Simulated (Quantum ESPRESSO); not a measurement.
# TiPbO3 (P4mm) in Quantum ESPRESSO: a series of runs

The runs below take TiPbO3 through phonons, with rev-vdW-DF2, WC.

Program: Quantum ESPRESSO 7.5. These are calculated values, not measurements. Logs are shortened: lines on timing, memory, paths and dates and some standing lists are left out, and cuts for length are marked.

## Step 1: Starting point

Symmetry: P4mm, No. 99, tetragonal system. Conventional cell: a = 3.880 Å, b = 3.880 Å, c = 4.286 Å, α = 90.00°, β = 90.00°, γ = 90.00°. Around Pb (site symmetry 4mm) lie 8 O at 2.51 to 2.80 Å. Ti (site symmetry 4mm) has 5 O at 1.77 to 1.98 Å as nearest neighbours. Around O (site symmetry 4mm) lie 1 Ti at 1.77 Å. O (site symmetry 2mm) has 2 Ti at 1.98 Å as nearest neighbours.

The cell is a database's computed one.

## Step 2: Phonons, rev-vdW-DF2

pw.in

```
&CONTROL
  calculation = 'scf'
  prefix = 'pwscf'
  outdir = './tmp'
  pseudo_dir = './pseudo'
  tprnfor = .true.
  tstress = .true.
  disk_io = 'low'
/
&SYSTEM
  ibrav = 0
  nat = 5
  ntyp = 3
  ecutwfc = 84
  nbnd = 31
  input_dft = 'vdw-df2-b86r'
  occupations = 'smearing'
  smearing = 'fd'
  degauss = 0.00367493
/
&ELECTRONS
  conv_thr = 1d-09
  electron_maxstep = 120
  mixing_beta = 0.5
/
ATOMIC_SPECIES
Pb   207.2000 Pb.upf
Ti    47.8670 Ti.upf
O     15.9990 O.upf
CELL_PARAMETERS angstrom
   3.8795519000    0.0000000000    0.0000000000
   0.0000000000    3.8795519000    0.0000000000
   0.0000000000    0.0000000000    4.2858876200
ATOMIC_POSITIONS crystal
Pb     0.0000000000    0.0000000000    0.1235879500
Ti     0.5000000000    0.5000000000    0.5825144400
O      0.5000000000    0.5000000000    0.9957823200
O      0.5000000000    0.0000000000    0.4941576500
O      0.0000000000    0.5000000000    0.4941576500
K_POINTS automatic
4 4 4 1 1 1
```

relax.in

```
&CONTROL
  calculation = 'vc-relax'
  prefix = 'pwscf'
  outdir = './tmp'
  pseudo_dir = './pseudo'
  tprnfor = .true.
  tstress = .true.
  disk_io = 'low'
  nstep = 40
  forc_conv_thr = 0.0001
  etot_conv_thr = 1d-06
/
&SYSTEM
  ibrav = 0
  nat = 5
  ntyp = 3
  ecutwfc = 84
  nbnd = 31
  input_dft = 'vdw-df2-b86r'
  occupations = 'smearing'
  smearing = 'fd'
  degauss = 0.00367493
/
&ELECTRONS
  conv_thr = 1d-09
  electron_maxstep = 120
  mixing_beta = 0.5
/
&IONS
  ion_dynamics = 'bfgs'
/
&CELL
  cell_dynamics = 'bfgs'
  press = 0
  press_conv_thr = 0.2
/
ATOMIC_SPECIES
Pb   207.2000 Pb.upf
Ti    47.8670 Ti.upf
O     15.9990 O.upf
CELL_PARAMETERS angstrom
   3.8795519000    0.0000000000    0.0000000000
   0.0000000000    3.8795519000    0.0000000000
   0.0000000000    0.0000000000    4.2858876200
ATOMIC_POSITIONS crystal
Pb     0.0000000000    0.0000000000    0.1235879500
Ti     0.5000000000    0.5000000000    0.5825144400
O      0.5000000000    0.5000000000    0.9957823200
O      0.5000000000    0.0000000000    0.4941576500
O      0.0000000000    0.5000000000    0.4941576500
K_POINTS automatic
4 4 4 1 1 1
```

scf2.in

```
&CONTROL
  calculation = 'scf'
  prefix = 'pwscf'
  outdir = './tmp'
  pseudo_dir = './pseudo'
  tprnfor = .true.
  tstress = .true.
  disk_io = 'low'
/
&SYSTEM
  ibrav = 0
  nat = 5
  ntyp = 3
  ecutwfc = 84
  nbnd = 31
  input_dft = 'vdw-df2-b86r'
  occupations = 'fixed'
/
&ELECTRONS
  conv_thr = 1d-13
  electron_maxstep = 120
  mixing_beta = 0.5
  startingpot = 'file'
  startingwfc = 'file'
/
ATOMIC_SPECIES
Pb   207.2000 Pb.upf
Ti    47.8670 Ti.upf
O     15.9990 O.upf
CELL_PARAMETERS angstrom
   3.8978626610    0.0000000000    0.0000000000
   0.0000000000    3.8978626610    0.0000000000
   0.0000000000    0.0000000000    4.2211392945
ATOMIC_POSITIONS crystal
Pb     0.0000000000    0.0000000000    0.1134368663
Ti     0.5000000000    0.5000000000    0.5791106546
O      0.5000000000    0.5000000000    1.0004505617
O      0.5000000000    0.0000000000    0.4986009636
O      0.0000000000    0.5000000000    0.4986009636
K_POINTS automatic
4 4 4 1 1 1
```

ph.in

```
phonons of TiPbO3
&INPUTPH
  prefix = 'pwscf'
  outdir = './tmp'
  tr2_ph = 1d-16
  fildyn = 'dyn'
  niter_ph = 60
  alpha_mix(1) = 0.7
  epsil = .true.
/
0.0000000000 0.0000000000 0.0000000000
```

dynmat.in

```
&INPUT
  fildyn = 'dyn'
  asr = 'crystal'
  lperm = .true.
  filout = 'dynmat.disp'
  fileig = 'dynmat.eig'
/
```

dynmat_lo.in

```
&INPUT
  fildyn = 'dyn'
  asr = 'crystal'
  filout = 'dynmat_lo.disp'
  fileig = 'dynmat_lo.eig'
  q(1) = 0
  q(2) = 0
  q(3) = 1
/
```

Potentials or basis: PseudoDojo 0.4.1 SR PBE standard.

Run with:

```bash
$ OMP_NUM_THREADS=1 pw.x -in pw.in > pw.out
$ OMP_NUM_THREADS=1 pw.x -in relax.in > relax.out
$ OMP_NUM_THREADS=1 pw.x -in scf2.in > scf2.out
$ OMP_NUM_THREADS=1 ph.x -in ph.in > ph.out
$ OMP_NUM_THREADS=1 dynmat.x -in dynmat.in > dynmat.out
$ OMP_NUM_THREADS=1 dynmat.x -in dynmat_lo.in > dynmat_lo.out
```

pw.out:

```text
This program is part of the open-source Quantum ESPRESSO suite
     for quantum simulation of materials; please cite
         "P. Giannozzi et al., J. Phys.:Condens. Matter 21 395502 (2009);
         "P. Giannozzi et al., J. Phys.:Condens. Matter 29 465901 (2017);
         "P. Giannozzi et al., J. Chem. Phys. 152 154105 (2020);
     in publications or presentations arising from this work. More details at

     IMPORTANT: XC functional enforced from input :
     Exchange-correlation= VDW-DF2-B86R
                           (   1   4  26   0   2   0   0)
     Any further DFT definition will be discarded
     Please, verify this is what you really want

     Message from routine setup:
     using ibrav=0 with symmetry is DISCOURAGED, use correct ibrav instead

     G-vector sticks info
     --------------------
     sticks:   dense  smooth     PW     G-vecs:    dense   smooth      PW
     Sum        1441    1441    405                45239    45239    6709

     Using Slab Decomposition

     bravais-lattice index     =            0
     lattice parameter (alat)  =       7.3313  a.u.
     unit-cell volume          =     435.3119 (a.u.)^3
     number of atoms/cell      =            5
     number of atomic types    =            3
     number of electrons       =        44.00
     number of Kohn-Sham states=           31
     kinetic-energy cutoff     =      84.0000  Ry
     charge density cutoff     =     336.0000  Ry
     scf convergence threshold =      1.0E-09
     mixing beta               =       0.5000
     number of iterations used =            8  plain     mixing
     Exchange-correlation= VDW-DF2-B86R
                           (   1   4  26   0   2   0   0)

     celldm(1)=   7.331291  celldm(2)=   0.000000  celldm(3)=   0.000000
     celldm(4)=   0.000000  celldm(5)=   0.000000  celldm(6)=   0.000000

     crystal axes: (cart. coord. in units of alat)
               a(1) = (   1.000000   0.000000   0.000000 )
               a(2) = (   0.000000   1.000000   0.000000 )
               a(3) = (   0.000000   0.000000   1.104738 )

     reciprocal axes: (cart. coord. in units 2 pi/alat)
               b(1) = (  1.000000  0.000000  0.000000 )
               b(2) = (  0.000000  1.000000  0.000000 )
               b(3) = (  0.000000  0.000000  0.905192 )

     PseudoPot. # 1 for Pb read from file:
     Pb.upf
     Pseudo is Norm-conserving + core correction, Zval = 14.0
     Generated using ONCVPSP code by D. R. Hamann
[... 57 lines left out ...]

     Initial potential from superposition of free atoms

     starting charge      43.9963, renormalised to      44.0000

     %%%%%%%%%%%%%%%%%%%%%%%%%%%%%%%%%%%%%%%%%%%%%%%%%%%%%%%%%%%%%%%%%%%%%%%%
     %                                                                      %
     % You are using vdW-DF, which was implemented by the Thonhauser group. %
     % Please cite the following two papers that made this development      %
     % possible and the two reviews that describe the various versions:     %
     %                                                                      %
     %   T. Thonhauser et al., PRL 115, 136402 (2015).                      %
     %   T. Thonhauser et al., PRB 76, 125112 (2007).                       %
     %   K. Berland et al., Rep. Prog. Phys. 78, 066501 (2015).             %
     %   D.C. Langreth et al., J. Phys.: Condens. Matter 21, 084203 (2009). %
     %                                                                      %
     % If you are calculating stress with vdW-DF, please also cite:         %
     %                                                                      %
     %   R. Sabatini et al., J. Phys.: Condens. Matter 24, 424209 (2012).   %
     %                                                                      %
     %%%%%%%%%%%%%%%%%%%%%%%%%%%%%%%%%%%%%%%%%%%%%%%%%%%%%%%%%%%%%%%%%%%%%%%%

     %%%%%%%%%%%%%%%%%%%%%%%%%%%%%%%%%%%%%%%%%%%%%%%%%%%%%%%%%%%%%%%%%%%%%%%%
     %                                                                      %
     %  vdW-DF NEWS:                                                        %
     %                                                                      %
     %  * vdW-DF3 is now available. DOI: 10.1021/acs.jctc.0c00471           %
     %    use with input_dft = 'vdW-DF3-opt1' or 'vdW-DF3-opt2'             %
     %                                                                      %
     %  * Unscreened and range-separated hybrid vdW-DF-cx functionals       %
     %    DOI: 10.1063/1.4986522 and 10.1088/1361-648X/ac2ad2               %
     %    use with input_dft = 'vdW-DF-cx0'    and 'vdW-DF-ahcx'            %
     %  * Unscreened and range-separated hybrid vdW-DF2-b86r functionals    %
     %    DOI: 10.1063/1.4986522 and DOI: 10.1103/PhysRevX.12.041003        %
     %    use with input_dft = 'vdW-DF2-br0' and 'vdW-DF2-ahbr'             %
     %                                                                      %
     %%%%%%%%%%%%%%%%%%%%%%%%%%%%%%%%%%%%%%%%%%%%%%%%%%%%%%%%%%%%%%%%%%%%%%%%

     Starting wfcs are   31 randomized atomic wfcs

     Self-consistent Calculation

     iteration #  1     ecut=    84.00 Ry     beta= 0.50
     Davidson diagonalization with overlap
     ethr =  1.00E-02,  avg # of iterations =  4.3

     total energy              =    -358.51191928 Ry
     estimated scf accuracy    <       1.91636064 Ry
[... 71 lines left out ...]
     iteration # 12     ecut=    84.00 Ry     beta= 0.50
     Davidson diagonalization with overlap
     ethr =  6.25E-11,  avg # of iterations =  1.0

     End of self-consistent calculation

          k = 0.1250 0.1250 0.1131 (  5655 PWs)   bands (ev):

   -46.5434 -22.9478 -22.8206 -22.8205  -7.6823  -6.8317  -6.5747  -5.3034
    -5.3014  -5.2559  -5.1602  -5.0414   3.3773   6.2084   6.2324   6.7560
     7.5019   7.8839   8.1203   8.3428   8.7013   8.8219  12.4000  13.0177
    13.2089  15.0632  15.1934  15.5294  16.6851  16.9722  21.2387
[... 31 lines left out ...]
   -46.5409 -22.9577 -22.8669 -22.8668  -6.9211  -6.8015  -6.5935  -5.2531
    -5.2380  -5.0813  -4.9487  -4.9137   2.9063   5.1553   5.3028   5.5563
     6.3340   6.5725   7.4054   9.0149   9.0952   9.4079  13.2726  13.4137
    13.6741  15.7334  16.0369  16.3228  16.6033  17.0228  21.7893

     the Fermi energy is    10.9459 ev

!    total energy              =    -359.28564933 Ry
     estimated scf accuracy    <          1.8E-10 Ry
     smearing contrib. (-TS)   =      -0.00000000 Ry
     internal energy E=F+TS    =    -359.28564933 Ry

     The total energy is F=E-TS. E is the sum of the following terms:
     one-electron contribution =     -89.13051183 Ry
     hartree contribution      =      72.99354383 Ry
     xc contribution           =     -82.72323695 Ry
     ewald contribution        =    -260.42544438 Ry

     convergence has been achieved in  12 iterations

     Forces acting on atoms (cartesian axes, Ry/au):

     atom    1 type  1   force =     0.00000000    0.00000000   -0.00660914
     atom    2 type  2   force =     0.00000000    0.00000000    0.00331898
     atom    3 type  3   force =     0.00000000    0.00000000   -0.00274417
     atom    4 type  3   force =     0.00000000    0.00000000    0.00301717
     atom    5 type  3   force =     0.00000000    0.00000000    0.00301717

     Total force =     0.008968     Total SCF correction =     0.000016

     Computing stress (Cartesian axis) and pressure

          total   stress  (Ry/bohr**3)                   (kbar)     P=        8.04
   0.00006384   0.00000000   0.00000000            9.39        0.00        0.00
   0.00000000   0.00006384   0.00000000            0.00        9.39        0.00
   0.00000000   0.00000000   0.00003618            0.00        0.00        5.32

=------------------------------------------------------------------------------=
   JOB DONE.
=------------------------------------------------------------------------------=
```

Wall time 32 min (1 thread of Arm Neoverse V1, shared host); peak memory 0.25 GiB.

Results:

```yaml
Free_energy: -4888.3340 eV
Relaxed_volume: 12.83 Å³/atom
Relaxed_cell: a = 3.898 Å, b = 3.898 Å, c = 4.221 Å, α = 90.00°, β = 90.00°, γ = 90.00°
Space_group_after_relaxing_to_0.05_Å: P4mm (No. 99)
Pressure_after_relaxing: 0.0 GPa
Electronic_dielectric_tensor_diagonal: 7.21, 7.21, 6.53
Born_charges_mean_of_the_diagonal: Pb +3.63; Ti +5.79; O -2.82, -3.29 e
Highest_phonon_frequency_at_Γ_LO-TO_splitting_left_out: 647 cm⁻¹
Static_dielectric_tensor_diagonal: 102.18, 102.18, 25.63
```

Step by step:
```tsv
step	energy change (eV)	largest force (eV/Å)	pressure (GPa)	volume (Å³)
1	0.0000	0.1699	0.80	64.51
2	-0.0017	0.1023	0.15	64.77
3	-0.0023	0.0533	-0.12	64.89
4	-0.0026	0.0318	-0.19	64.91
5	-0.0028	0.0273	-0.14	64.86
6	-0.0029	0.0249	-0.05	64.80
7	-0.0029	0.0194	0.01	64.75
8	-0.0030	0.0109	0.06	64.69
9	-0.0031	0.0051	0.10	64.61
10	-0.0032	0.0113	0.12	64.52
11	-0.0033	0.0221	0.11	64.40
12	-0.0035	0.0331	0.06	64.28
13	-0.0036	0.0384	-0.01	64.20
14	-0.0037	0.0297	-0.07	64.16
15	-0.0037	0.0138	-0.06	64.15
16	-0.0038	0.0034	-0.02	64.14
17	-0.0038	0.0012	0.00	64.13
```

Final structure:
```cif
data_structure
_symmetry_space_group_name_H-M 'P 1'
_symmetry_Int_Tables_number 1
_cell_length_a 3.8979
_cell_length_b 3.8979
_cell_length_c 4.2211
_cell_angle_alpha 90.000
_cell_angle_beta 90.000
_cell_angle_gamma 90.000
_cell_volume 64.13
loop_
_atom_site_label
_atom_site_type_symbol
_atom_site_fract_x
_atom_site_fract_y
_atom_site_fract_z
_atom_site_occupancy
Pb1 Pb 0.00000 0.00000 0.11344 1
Ti1 Ti 0.50000 0.50000 0.57911 1
O1 O 0.50000 0.50000 0.00045 1
O2 O 0.50000 0.00000 0.49860 1
O3 O 0.00000 0.50000 0.49860 1
```

Levels at points of the mesh, in eV from the valence-band top:
| k point | band 18 | band 19 | band 20 | band 21 | band 22 | band 23 | band 24 | band 25 | band 26 | band 27 |
| --- | --- | --- | --- | --- | --- | --- | --- | --- | --- | --- |
| (0.12, 0.12, 0.12) | -1.64 | -1.41 | -1.12 | -0.78 | -0.70 | 2.85 | 3.37 | 3.53 | 5.48 | 5.57 |

Phonon frequencies in cm⁻¹ (negative: imaginary):
| q point | frequencies |
| --- | --- |
| (0.000, 0.000, 0.000) | -4 -4 9 93 93 145 194 194 269 276 276 354 488 488 647 |

Electronic dielectric tensor:
```
7.21 0.00 0.00
0.00 7.21 0.00
0.00 0.00 6.53
```

Born effective charge tensors (e):
atom 1, Pb
```
3.71 0.00 0.00
0.00 3.71 0.00
0.00 0.00 3.47
```
atom 2, Ti
```
6.14 0.00 0.00
0.00 6.14 0.00
0.00 0.00 5.10
```
atom 3, O
```
-2.11  0.00  0.00
 0.00 -2.11  0.00
 0.00  0.00 -4.26
```
atom 4, O
```
-2.61  0.00  0.00
 0.00 -5.16  0.00
 0.00  0.00 -2.12
```
atom 5, O
```
-5.16  0.00  0.00
 0.00 -2.61  0.00
 0.00  0.00 -2.12
```

Optical modes at Γ, degenerate ones joined, polar ones without the macroscopic field:
```csv
cm⁻¹,components,symmetry,active in,"IR intensity, summed ((D/Å)²/amu)"
93,2,E,IR and Raman,26.83
144,1,A1,IR and Raman,7.41
194,2,E,IR and Raman,93.12
269,1,B1,Raman,0.00
276,2,E,IR and Raman,1.69
354,1,A1,IR and Raman,19.50
488,2,E,IR and Raman,26.79
647,1,A1,IR and Raman,26.34
```

Zone-centre frequencies without and with the macroscopic field along z (cm⁻¹):
```csv
,optical modes in rising order
without,93 93 144 194 194 269 276 276 354 488 488 647
with the field,93 93 190 194 194 269 276 276 444 488 488 777
```

Static dielectric tensor, electrons and zone-centre modes:
```
102.18   0.00   0.00
  0.00 102.18   0.00
  0.00   0.00  25.63
```

Caveat: the potentials were made for another functional, which shifts forces and pressure. The run has no spin-orbit coupling, so splittings on Pb are missing.

[end of part 1 of 2]
